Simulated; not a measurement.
**One structure, 3 elements: YSi2Ni2, YSi2Pd2, YSi2Pt2**

Plane-wave DFT with scalar-relativistic PAW potentials, cutoff 420 eV, Γ-centred meshes chosen by cell and gap, Gaussian smearing with energies taken to zero width. Every cell was relaxed (cell and atoms) in a run of its own, within the symmetry of its start. Functional: PBEsol.

All members share space group I4/mmm and the same sites; only the element on one set of sites changes (Ni, Pd, Pt). Members needn't be the stable form of their composition. Energies over the elements, where given, are against the elements' standard states in the same functional (H₂, N₂, O₂ and halogens uncorrected, Hg as a solid). The first member:

Space group I4/mmm (No. 139). a = 3.923 Å, b = 3.923 Å, c = 9.455 Å, α = 90.00°, β = 90.00°, γ = 90.00°
```json
{"atom": "Y", "site": "2a", "symmetry": "4/mmm", "x": "0.0000", "y": "0.0000", "z": "0.0000"}
{"atom": "Si", "site": "4e", "symmetry": "4mm", "x": "0.0000", "y": "0.0000", "z": "0.3726"}
{"atom": "Ni", "site": "4d", "symmetry": "-4m2", "x": "0.0000", "y": "0.5000", "z": "0.2500"}
```

```tsv
compound	V (Å³/atom)	a (Å)	c (Å)	energy over elements (eV/atom)
YSi2Ni2	14.55	3.923	9.455	-0.927
YSi2Pt2	16.79	4.124	9.872	-1.087
```

Question: Predict the member with Pd.

Answer: V (Å³/atom) 16.63, a (Å) 4.098, c (Å) 9.901, energy over elements (eV/atom) -1.021. Interpolating linearly in period between Ni and Pt would give 15.67 Å³/atom (5.8 % too small), with -1.007 eV/atom over the elements. Over the whole series the volume grows at each step down the group; all are metallic on the mesh; binding against the elements strengthens. Pt is hardly larger than Pd here (16.79 against 16.63 Å³/atom), as one expects from the lanthanide contraction and relativistic shrinking of 6s.

Spin-orbit coupling is left out, which matters for the bands of heavy elements. Spin polarisation was left out, and a magnetic state may lie lower.

Time and hardware: 8 timed runs behind this needed 0.85 s to 2.9 min of wall time each (median 9.5 s), on 1 to 4 threads of various AMD EPYC and Arm Neoverse processors (where recorded). Launch command of the longest: `dft run input.yaml --threads 1 --pin off --max-ram 2560MiB --backend cpu --events-out ev --progress --plain --runs-dir out`. Some hosts were shared, so the times are rough. The program was a development build.
